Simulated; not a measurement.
**HgS under changes of volume**

One of the cells (25.047 Å³/atom); the others are scaled copies at fixed shape and fractional positions:

```
Hg S
1.0
     0.00000    2.92585    2.92585
     2.92585    0.00000    2.92585
     2.92585    2.92585    0.00000
Hg S
1 1
Direct
  0.00000 0.00000 0.00000
  0.75000 0.75000 0.75000
```

Measurements of this composition are mostly on another form, of space group No. 152.

* Program: an electronic-structure code
* Functional: rPW86-PBE
* Potentials or basis: built-in PAW
* Cutoff: 420 eV (not typed: the program's choice for these potentials)
* k mesh: 8 × 8 × 8
* Occupations: fermi-dirac, width 0.05 eV
* Spin: no spin polarisation

```csv
volume (Å³/atom),energy over the lowest point (meV/atom),pressure (GPa)
23.544,146.26,13.1
24.045,108.52,11.1
24.546,?,?
25.047,50.74,7.5
25.548,29.52,6.0
26.049,12.78,4.7
26.550,0.00,3.5
```

What does the run at 24.546 Å³/atom give?

Energy over the lowest point 76.88 meV/atom; pressure 9.2 GPa.

Worked out: A Birch-Murnaghan fit of order 3 (a polynomial in V^(-2/3)) to the other rows has no minimum within the range. It gives 76.88 meV/atom at 24.546 Å³/atom, against the run's 76.88, and -dE/dV = 9.2 GPa, against 9.2.

Energies are extrapolated to zero smearing.

Caveats: the PAW data sets come from PBE, with cores solved anew for the run's functional, which leaves a small shift of forces and pressure.

Cost: 7 timed runs behind this (rPW86-PBE single point; inputs of 2 atoms) took 0.64 to 0.88 s of wall time each (median 0.66 s), on 2 threads of Intel Xeon Platinum 8581C (Emerald Rapids). Launch command: `dft run input.yaml --threads 2 --pin off --max-ram 5120MiB --backend cpu --events-out ev --progress --plain --runs-dir out`. The hosts were shared, and the program was a development build.
